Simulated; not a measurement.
# Hg3AsS4Cl, one structure, two calculations

Cell: a measured structure from the Crystallography Open Database (COD), ions relaxed with PBE at fixed cell.

Space group P6_3mc (No. 186); a = 7.4310, c = 9.0030 Å, γ = 120.00°.

| site | Wyckoff | site symmetry | x | y | z |
| --- | --- | --- | --- | --- | --- |
| Hg | 6c | .m. | 0.4964 | 0.9929 | 0.2451 |
| As | 2a | 3m. | 0.0000 | 0.0000 | 0.2255 |
| S9 | 6c | .m. | 0.2971 | 0.1485 | 0.3658 |
| S15 | 2b | 3m. | 0.3333 | 0.6667 | 0.1013 |
| Cl | 2b | 3m. | 0.6667 | 0.3333 | 0.0280 |

One atom of each set is listed.

First run. Level of theory: DFT, PBE, plane waves and PAW, scalar-relativistic, 420 eV cutoff, Γ-centred 5×5×3 k-points, Fermi–Dirac smearing 0.02 eV.

| site | V_zz (10²¹ V/m²) | η |
| --- | --- | --- |
| Hg | 36.0 | 0.34 |
| As | -15.08 | 0.00 |
| S9 | 9.37 | 0.61 |
| S15 | -3.44 | 0.00 |
| Cl | 1.20 | 0.00 |

Second run. The same atoms and settings, except that the functional is r2SCAN and the cutoff is 500 eV.

Question: What does the second run give?

Answer: 

```csv
site,V_zz,η,change of V_zz
Hg,40.7,0.35,+4.72
As,-16.54,0.00,-1.46
S9,9.94,0.57,+0.57
S15,-3.71,0.00,-0.27
Cl,0.87,0.00,-0.33
```

The largest change of V_zz is on Hg, from 36.0 to 40.7. In per cent, |V_zz| changes by +13 on Hg, +10 on As, +6 to +8 on S, -27 on Cl (all sites that start above 0.5).

Spin–orbit coupling is left out, which by the program's warning shifts gradients at and beside heavy atoms such as Hg by some per cent, and by up to a factor of two.
For the second run: The largest force is 0.4 eV/Å, so the atoms aren't at the calculated equilibrium and relaxing them would move these values.

Timing: of two timed runs behind this (inputs of 18 atoms), the shorter needed 1.7 min of wall time and the longer 2.2 min, on one thread of AMD EPYC 7R13 (Zen 3). Launch command: `dft run input.yaml --threads 1 --pin off --max-ram 3072MiB --backend cpu --events-out ev --progress --plain --runs-dir out`. The hosts were shared, so the times are rough. The program was a development build.
